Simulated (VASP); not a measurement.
# Mg3Sb2: relaxation of cell and atoms with AM05

Crystal: Mg3Sb2.

```
Sb Mg
1.0
     4.58200    0.00000    0.00000
    -2.29100    3.96813    0.00000
     0.00000    0.00000    7.24400
Sb Mg
2 3
Cartesian
  2.2910 1.3227 5.5417
  0.0000 2.6454 1.7023
  0.0000 0.0000 0.0000
  2.2910 1.3227 2.6803
  0.0000 2.6454 4.5637
```

```
Program                : VASP 6.6.1
Task                   : relaxation of cell and atoms
Functional             : AM05
Potentials or basis    : VASP PAW PBE potentials, release 64 (Sb, Mg)
Cutoff                 : 600 eV
k mesh                 : 7 × 7 × 4
Occupations            : fermi-dirac, width 0.05 eV
Spin                   : no spin polarisation
Further INCAR settings : ALGO = Fast; EDIFF = 1e-06; IBRION = 2; EDIFFG = -0.005; NSW = 40; ISIF = 3
```

The relaxed volume is 25.89 Å³/atom, the relaxed cell is a = 4.563 Å, b = 4.563 Å, c = 7.178 Å, α = 90.00°, β = 90.00°, γ = 120.00° and the space group after relaxing (to 0.05 Å) is P-3m1 (No. 164). The energy gained by relaxing is 8.8 meV/atom, the ionic steps are 11 and the pressure after relaxing is 0.0 GPa. The largest force after relaxing is 0.003 eV/Å and the band gap on the k mesh is 0.17 eV, indirect (least direct gap 1.06 eV).

Forces in eV/Å, atoms in the order of the input:
```
Sb   0.000  0.000 -0.003
Sb   0.000  0.000  0.003
Mg   0.000  0.000  0.000
Mg   0.000  0.000  0.003
Mg   0.000  0.000 -0.003
```

The path:
```csv
step,energy change (eV),largest force (eV/Å),pressure (GPa),volume (Å³)
1,0.0000,0.4855,-0.21,131.71
2,-0.0223,0.3295,-0.17,131.05
3,-0.0371,0.0558,0.02,129.75
4,-0.0372,0.0715,0.00,129.86
5,-0.0429,0.0213,-0.02,129.66
6,-0.0439,0.0133,-0.03,129.52
7,-0.0439,0.0116,-0.03,129.53
8,-0.0439,0.0098,-0.03,129.53
9,-0.0439,0.0023,0.02,129.39
10,-0.0439,0.0028,0.02,129.41
11,-0.0439,0.0032,0.01,129.43
```

Final structure:
```xyz
5
Lattice="4.5629 0.0000 0.0000 -2.2815 3.9516 0.0000 0.0000 0.0000 7.1782" Properties=species:S:1:pos:R:3 pbc="T T T"
Sb    2.2815    1.3172    5.5742
Sb    0.0000    2.6344    1.6041
Mg    0.0000    0.0000    0.0000
Mg    2.2815    1.3172    2.6357
Mg    0.0000    2.6344    4.5426
```

Levels at points of the mesh, in eV from the valence-band top:
| k point | band 6 | band 7 | band 8 | band 9 | band 10 | band 11 |
| --- | --- | --- | --- | --- | --- | --- |
| (0.00, 0.00, 0.00) | -0.46 | -0.46 | 0.00 | 1.06 | 1.10 | 2.95 |
| (0.00, 0.00, 0.50) | -0.84 | -0.83 | -0.83 | 1.62 | 1.80 | 2.59 |

Run time: 7.1 min on 1 thread of Intel(R) Xeon(R) Platinum 8375C CPU @ 2.90GHz (Ice Lake), on a shared host, peak memory 0.35 GiB.

Caveat: the PAW data sets were made with another functional, which shifts forces and pressure a little; spin-orbit coupling is left out, which moves the levels of the heavy elements; an odd mesh through Γ misses points on the zone boundary, where band edges often lie. A hybrid or GW would open this gap; AM05 tends to underestimate it.
